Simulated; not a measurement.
Here is an input file for CaSi2, space group P6/mmm. Write the same calculation for the Python package.

```yaml
crystal:
  lattice: { a: 4.10270828, b: 4.10270828, c: 4.21125, alpha: 90.0, beta: 90.0, gamma: 120.0 }
  space_group: 191
  atoms:
    - { symbol: Ca, position: [0.0, 0.0, 0.0] }
    - { symbol: Si, position: [0.3333333333333, 0.6666666666667, 0.5] }
basis:
  ecutwfc: 450.0
kpoints:
  mp_grid: { grid: [7, 7, 6] }
hamiltonian:
  xc: lda
  pseudopotentials: { kind: paw }
scf:
  occupations: { method: fermi_dirac, width: 0.05 }
output:
  write_density: true
  write_potential: true
  volumetric_format: cube
  stress: true
```

The program run on that file:
```console
$ dft run input.yaml --threads 1 --pin off --max-ram 3072MiB --backend cpu --events-out ev --progress --plain --runs-dir out
crystal.space_group: 191 is read as P6/mmm: the typed cell holds Ca1Si2 (Ca 1a, Si 2d). Least distances (Å): Ca–Ca 4.103, Ca–Si 3.169, Si–Si 2.369
crystal.space_group generates its sites in this order, which a site index counts, at these fractional coordinates of the primitive cell where crystal.reduce_to_primitive is true, and else of the cell that is read (crystal.supercell repeats the list replica by replica, and crystal.defects acts on that): 0: Ca [0.000000, 0.000000, 0.000000]; 1: Si [0.333333, 0.666667, 0.500000]; 2: Si [0.666667, 0.333333, 0.500000];
Engine: dft, aarch64-unknown-linux-gnu
Pseudopotentials: kind: paw
Pseudopotential: Ca, paw, valence charge 10, recommended cutoff 420 eV (normal), Ca.paw
Pseudopotential: Si, paw, valence charge 4, recommended cutoff 420 eV (normal), Si.paw
Functional definition: SPW92
  exchange = slater_x
  correlation = pw_c
Crystal: 3 atoms, lattice volume = 61.388 Å³
Basis set: ecut = 450 eV, 1329 PW (Γ)
Bands: 13, of which v1, the nominal top of the filled ones, is band 9 counted from 1 (8 counted from 0)
Symmetry: 24 space group operations
Space group: P6/mmm (ITA 191), of the structure as read, at distance tolerance 3.9e-5 Å
k-points: 32 of 294
Non-local potential: Ca, projectors of the file, l = 0: 3, l = 1: 2, l = 2: 2
Non-local potential: Si, projectors of the file, l = 0: 2, l = 1: 2, l = 2: 2
PAW form: soft (Blöchl's): semilocal exchange-correlation on the pseudo side does not see the compensation charge
PAW frozen core: Ca, regenerated for the run's functional, and the local potential with it (the file was generated under x = pbe(κ = 0.804, μ = 0.2195149727645171), c = pbe(β = 0.06672455060314922))
PAW frozen core: Si, regenerated for the run's functional, and the local potential with it (the file was generated under x = pbe(κ = 0.804, μ = 0.2195149727645171), c = pbe(β = 0.06672455060314922))
PAW one-centre angular grid: Ca, 110 points (default); XC on 64 Gauss nodes
PAW one-centre angular grid: Si, 110 points (default); XC on 64 Gauss nodes
Initial density: superposition of atomic densities (neutral atoms: chi_scale 0, normalization atom), corrected by the library's trained network
Initial wavefunctions: pseudopotential atomic-orbital guess
Functional: x = slater, c = lda
SCF iter   1: F=—  HF=-2991.081211 eV  |F-HF|=—  |Δ(HF+E_count)|=         —  Δρ=4.78e-3  dr2=2.32e-2  ethr=1.77e-3  ⟨swp⟩=6.7  Hψ=2922  notcnv=0
preconditioner: auto → none  [metal: Δε(μ)=0.013 eV  Ē_g=7.208 eV  σ=0.050 eV  W_gap=0.07  n_scr=8 (ndim 8)  ℏωp=15.0 eV  f_vac=0.000  D(μ)=1.87/eV (n_scr^D=20)  sad-step TF]
SCF iter   2: F=—  HF=-2991.077228 eV  |F-HF|=—  |Δ(HF+E_count)|=   3.98e-3  Δρ=3.05e-3  dr2=1.04e-2  ethr=1.29e-4  ⟨swp⟩=1.1  Hψ=674  notcnv=0
SCF iter   3: F=—  HF=-2991.074227 eV  |F-HF|=—  |Δ(HF+E_count)|=   3.00e-3  Δρ=3.54e-4  dr2=1.61e-4  ethr=5.77e-5  ⟨swp⟩=2.2  Hψ=675  notcnv=0
SCF iter   4: F=—  HF=-2991.074190 eV  |F-HF|=—  |Δ(HF+E_count)|=   3.72e-5  Δρ=1.52e-4  dr2=2.76e-5  ethr=8.97e-7  ⟨swp⟩=2.3  Hψ=678  notcnv=0
SCF iter   5: F=—  HF=-2991.074183 eV  |F-HF|=—  |Δ(HF+E_count)|=   6.51e-6  Δρ=4.52e-5  dr2=2.67e-6  ethr=1.53e-7  ⟨swp⟩=2.9  Hψ=708  notcnv=0
SCF iter   6: F=—  HF=-2991.074182 eV  |F-HF|=—  |Δ(HF+E_count)|=   7.66e-7  Δρ=1.26e-5  dr2=2.25e-7  ethr=1.49e-8  ⟨swp⟩=2.1  Hψ=508  notcnv=0
SCF iter   7: F=-2991.074182 eV  HF=-2991.074182 eV  |F-HF|=1.13e-9  |Δ(HF+E_count)|=   6.66e-8  Δρ=1.04e-6  dr2=1.49e-9  ethr=5.56e-10  ⟨swp⟩=9.2  Hψ=2880  notcnv=0
SCF 1 converged in 7 iterations: F = -2991.074182 eV  dr2 = 1.49e-9
  greatest PAW one-centre occupation: 0.996 electrons in one spin orbital (limit 2), on the Ca atom at site 0 (counted from 0), in its partial waves of l = 0
SCF converged after 7 iterations
Free energy (F): -2991.074182 eV
Harris-Foulkes:  -2991.074182 eV  (|F-HF|=1.13e-9)
Internal energy: -2991.060698 eV  (E = F + TS)
E sigma→0 (E₀):  -2991.067440 eV
Entropy (-TS):   -0.013484 eV (-4.495 meV/atom)
Fermi energy:    8.102472 eV
--- Per-component energies (eV) ---
  E_band       = -112.995978
  E_kinetic    = 359.860059
  E_local      = -786.539409  (includes V_loc(G=0)·N_el)
  E_nonlocal   = 120.526684
  E_hartree    = 265.026334
  E_xc         = -245.807953
  E_vxc        = -265.528570  (∫ρ·V_xc dr)
  E_paw        = -1788.174948  (= ΣΔE_a)
  E_vpaw       = -71.366847  (= ΣTr[D̂ρ^β])
  E_aug_tail   = 0.000004  (compensation charges beyond the density's cutoff)
  E_ewald      = -916.403297
  E_core_change = 0.451827  (= ΣΔE_core)
  E_smearing   = -0.013484  (= −TS)
  E_closure    = 0.000000  (closes the sum)
  Σ components = -2991.074182   (vs F -2991.074182, Δ=0.00e0)
--- Stress (GPa, compression-positive) ---
       -4.291685       0.000000       0.000000
        0.000000      -4.291685      -0.000000
        0.000000      -0.000000      -3.003784
  P = ⅓ Tr σ = -3.8624 GPa (-38.624 kbar)
--- Band table (eV; the first three rows and the last of 32) ---
  k-point 0: bands = ["-32.2695", "-13.6016", "-13.5186", "-13.5186", "-3.4538", "5.4517", "5.4517", "5.7970", "7.2256", "7.9513", "9.4574", "9.4574", "11.7186"]
  k-point 1: bands = ["-32.2688", "-13.6199", "-13.5172", "-13.5172", "-3.3196", "4.7047", "5.5521", "5.5521", "7.3535", "9.0273", "9.0273", "9.1487", "11.6696"]
  k-point 2: bands = ["-32.2676", "-13.6561", "-13.5144", "-13.5144", "-3.0207", "3.4126", "5.7813", "5.7813", "7.6582", "8.4800", "8.4800", "10.6959", "10.6959"]
  k-point 31: bands = ["-32.2606", "-13.6403", "-13.5820", "-13.5596", "-0.8873", "0.2680", "3.3698", "5.3500", "6.1799", "10.1426", "10.5729", "11.4020", "12.4873"]
```

The script, `scf.py`:
```python
"""Self-consistent field of CaSi2 at the given structure."""

from pathlib import Path
import sys

import dft as az
from ase import Atoms
from ase.io import write
from ase.io.cube import read_cube_data
from ase.units import Bohr
import numpy as np


def main() -> None:
    casi2 = (
        az.Lattice.from_parameters(4.10270828, 4.10270828, 4.21125, alpha=90, beta=90, gamma=120)
        .space_group(191)
        .atom("Ca", (0.0, 0.0, 0.0))
        .atom("Si", (1 / 3, 2 / 3, 0.5))
    )

    # settings of the run
    model = (
        casi2.calculation()
        .basis(450)
        .pseudopotentials("paw")
        .functional("LDA")
        .kpoints(7, 7, 6)
        .occupations("fermi_dirac", width=0.05)
        .potential()
        .stress()
        .density()
        .output_files(volumetric_format="cube")
    )
    try:
        done = model.run()
    except az.NonConvergedError as error:
        sys.exit(f"no convergence: {error}")
    except az.RefusalError as error:
        sys.exit(f"input refused: {error}")
    data = done.report

    print("%-22s %14.5f eV" % ("F = E - TS", data["free_energy_ev"]))
    print("%-22s %14.5f eV" % ("E", data["internal_energy_ev"]))
    print("%-22s %14.5f eV" % ("Harris-Foulkes", data["harris_foulkes_ev"]))
    print("%-22s %14.5f eV" % ("Fermi level", data["fermi_energy_ev"]))

    print(len(data["kpoints_frac"]), "irreducible k-points (fractions, weight)")
    for k, weight in list(zip(data["kpoints_frac"], data["kweights"]))[:20]:
        print("  {:8.4f} {:8.4f} {:8.4f}".format(*k), f"{weight:10.6f}")

    v = done.potential()
    line = v.v_es_ev.mean(axis=(0, 1))
    print("planar mean of the electrostatic potential along the third grid axis (eV):")
    print(np.round(line[:: max(len(line) // 12, 1)], 3))

    image = Atoms([s.symbol for s in done.lattice.sites], positions=[s.position_ang for s in done.lattice.sites], cell=done.lattice.cell_ang, pbc=True)
    write("final.extxyz", image)

    # the stress is positive in compression
    print("pressure by term (GPa)")
    for term, tensor in data["stress_terms_gpa"].items():
        if np.any(tensor):
            print(f"  {term:28s} {np.trace(np.array(tensor)) / 3:12.3f}")
    print(f"  {'total':28s} {np.trace(np.array(data['stress_gpa'])) / 3:12.3f}")

    # cube files hold the density in electrons per cubic bohr
    folder = Path(done.write_results("cubes"))
    print("\n".join((folder / "rho.cube").read_text().splitlines()[: 6 + 3]))
    values, cube_atoms = read_cube_data(str(folder / "rho.cube"))
    print("electrons from the file:", round(values.mean() * cube_atoms.get_volume() / Bohr ** 3, 3))


if __name__ == "__main__":
    main()
```

```console
$ python scf.py
F = E - TS                -2991.07418 eV
E                         -2991.06070 eV
Harris-Foulkes            -2991.07418 eV
Fermi level                   8.10247 eV
32 irreducible k-points (fractions, weight)
    0.0000   0.0000   0.0000   0.003401
    0.0000   0.0000   0.1667   0.006803
    0.0000   0.0000   0.3333   0.006803
    0.0000   0.0000  -0.5000   0.003401
    0.0000   0.1429   0.0000   0.020408
    0.0000   0.1429   0.1667   0.040816
    0.0000   0.1429   0.3333   0.040816
    0.0000   0.1429  -0.5000   0.020408
    0.0000   0.2857   0.0000   0.020408
    0.0000   0.2857   0.1667   0.040816
    0.0000   0.2857   0.3333   0.040816
    0.0000   0.2857  -0.5000   0.020408
    0.0000   0.4286   0.0000   0.020408
    0.0000   0.4286   0.1667   0.040816
    0.0000   0.4286   0.3333   0.040816
    0.0000   0.4286  -0.5000   0.020408
    0.1429   0.1429   0.0000   0.020408
    0.1429   0.1429   0.1667   0.040816
    0.1429   0.1429   0.3333   0.040816
    0.1429   0.1429  -0.5000   0.020408
planar mean of the electrostatic potential along the third grid axis (eV):
[ 0.729  2.029  4.888  7.029  6.884  3.801 -2.155 -6.44  -6.44  -2.155
  3.801  6.884  7.029  4.888  2.029]
pressure by term (GPa)
  kinetic                           626.138
  hartree                           230.566
  ewald                            -797.247
  local_pseudopotential             -12.836
  nonlocal_pseudopotential          118.753
  augmentation                        9.626
  nlcc                             -127.400
  xc                                -51.469
  augmentation_tail                   0.000
  scf_correction                     -0.000
  pulay_correction                    0.007
  total                              -3.862
dft rho
values in e/bohr^3 (x slowest, z fastest)
    3    0.000000    0.000000    0.000000
   30    0.258433    0.000000    0.000000
   30   -0.129217    0.223810    0.000000
   30    0.000000    0.000000    0.265270
   20   20.000000    0.000000    0.000000    0.000000
   14   14.000000    0.000000    4.476194    3.979055
   14   14.000000    3.876498    2.238097    3.979055
electrons from the file: 18.0
```

Total energies depend on the potentials; only differences at equal settings carry meaning. A total without «per atom» is that of the cell as typed. The mesh is modest for a metal, so energies can be off by several to tens of meV an atom and pressures by half a GPa or more; differences at equal mesh fare better. An absolute Fermi energy rests on an arbitrary zero of the periodic potential and has no direct meaning. Pressure is positive in compression. Densities and potentials on the grid are those of the valence electrons, and inside the cores they hang on the potentials used. The structure comes from a database of computed cells and needn't be a stable or known phase. Run time: 2.7 s on 1 thread of Arm Neoverse V2 (shared host), peak memory 0.43 GiB.

(Lines on the test bed's own set-up are left out of the output.)
